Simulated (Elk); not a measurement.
Runs of Elk 11.2.3 (patched build) on Li2S. Symmetry: Fm-3m, No. 225, cubic system. Conventional cell: a = 5.689 Å, b = 5.689 Å, c = 5.689 Å, α = 90.00°, β = 90.00°, γ = 90.00°. Around S (site symmetry m-3m) lie 8 Li at 2.46 Å. Li (site symmetry -43m) has 4 S at 2.46 Å as nearest neighbours. 

```csv
task,level,potentials or basis,muffin-tin radii,gmaxvr,lmaxapw,nxlo,lorbcnd,rgkmax,gap on the mesh (eV),V0 of scaled cells (Å³/atom),B0 (GPa)
equation of state,PBEsol,APW+lo converged,"Li 1.8, S 2.2 bohr",20,10,2,yes,10,-,15.06,(b)
equation of state,PBE,APW+lo converged,"S 2.2, Li 1.8 bohr",20,10,2,yes,10,-,(a),41
single point,PBE,APW+lo,"S 2.2, Li 1.8 bohr",14,9,-,-,8,3.40,-,-
single point,PBE,APW+lo converged,"S 2.2, Li 1.8 bohr",20,10,2,yes,10,3.39,-,-
```

Alike in all rows: no spin polarisation; cell as given; k mesh 8 × 8 × 8; smearing fermi-dirac 0.05 eV.

Q: Fill in the values left out.

A: (a) 15.48; (b) 42.

A k mesh can miss the band edges.

Not every run made on this cell is shown here.

Run times: 4 timed runs behind this (inputs of 3 atoms) took 9.5 s to 6.4 min of wall time each, on 4 threads of AMD EPYC 7B13 (Zen 3) or Arm Neoverse V2. The hosts were shared, so the times are rough.
